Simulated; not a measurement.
Runs of the program on Br. The structure is orthorhombic, space group Cmce (No. 64). Conventional cell: a = 6.726 Å, b = 4.645 Å, c = 8.702 Å, α = 90.00°, β = 90.00°, γ = 90.00°. Br (site symmetry m) is surrounded by 1 Br at 2.29 Å.

```tsv
task	level	cell	k mesh	cutoff (eV)	smearing	points for each segment of the path	gap on the mesh (eV)	pressure (GPa)	relaxed volume (Å³/atom)	largest force (eV/Å)
relaxation of cell and atoms	revPBE+D3(BJ)	relaxed	7 × 7 × 3	420	fermi-dirac 0.05 eV	-	1.40	0.0	30.45	0.01
relaxation of cell and atoms	LDA	relaxed	7 × 7 × 3	420	fermi-dirac 0.05 eV	-	(b)	0.0	27.49	-
band structure	r2SCAN50	as given	4 × 4 × 2	500	fermi-dirac 0.05 eV	4	5.95	-0.5	-	0.42
single point	PBE	as given	7 × 7 × 3	420	gaussian 0.011 eV	-	1.90	1.8	-	0.87
relaxation of cell and atoms	PBEsol+D4	relaxed	7 × 7 × 3	420	fermi-dirac 0.05 eV	-	1.19	0.0	28.43	-
band structure	PBEsol	as given	7 × 7 × 3	420	fermi-dirac 0.05 eV	14	1.84	0.1	-	0.72
band structure	PBE	as given	7 × 7 × 3	420	fermi-dirac 0.05 eV	14	1.90	1.8	-	0.87
relaxation of cell and atoms	RPBE+D3(BJ)	relaxed	7 × 7 × 3	420	fermi-dirac 0.05 eV	-	1.07	0.0	24.94	-
relaxation of cell and atoms	RPBE+D4	relaxed	7 × 7 × 3	420	fermi-dirac 0.05 eV	-	1.38	0.0	29.94	-
band structure	HF	as given	4 × 4 × 2	420	fermi-dirac 0.05 eV	4	10.30	2.5	-	(c)
relaxation of cell and atoms	PBEsol+D3(BJ)	relaxed	7 × 7 × 3	420	fermi-dirac 0.05 eV	-	1.16	0.0	(a)	-
relaxation of cell and atoms	PBEsol	relaxed	7 × 7 × 3	420	fermi-dirac 0.05 eV	-	1.22	0.0	30.89	-
```

Alike in all rows: potentials or basis built-in PAW; no spin polarisation.

**Question.** Fill in the values left out.

**Answer.** (a) 27.75; (b) 1.09; (c) 0.57.

Caveats: the PAW data sets come from PBE, with cores solved anew for the run's functional, which leaves a small shift of forces and pressure (some runs); odd divisions of the mesh miss points on the zone boundary, where band edges often lie, so the gap on the mesh can be too wide (some runs); the plane-wave basis is chosen anew once the cell has moved, so the energies of steps on either side of that aren't comparable (some runs); the volume moved by over 15 % (some runs); the thresholds are loose for stress (some runs); the volume moved by -10 % from the deposited cell, more than functionals usually miss (some runs); the volume moved by -19 % from the deposited cell, more than functionals usually miss (some runs).

A k mesh can miss the band edges, and the runs leave out spin-orbit coupling on Br.

Timing: 12 timed runs behind this (inputs of 4 atoms) needed 1.4 s to 4.6 min of wall time each (median 22 s), on 2 threads of various Intel Xeon processors. For example: PBE single point, 1.4 s; PBE band structure, 3.9 s; PBEsol cell relaxation, 9.9 s; RPBE+D4 cell relaxation, 24 s; PBEsol+D3(BJ) cell relaxation, 28 s; r2SCAN50 band structure, 4.6 min. Launch command: `dft run input.yaml --threads 2 --pin off --max-ram 5632MiB --backend cpu --events-out ev --progress --plain --runs-dir out`. Each time covers all that its run computed. The hosts were shared with other jobs. The program was a development build.
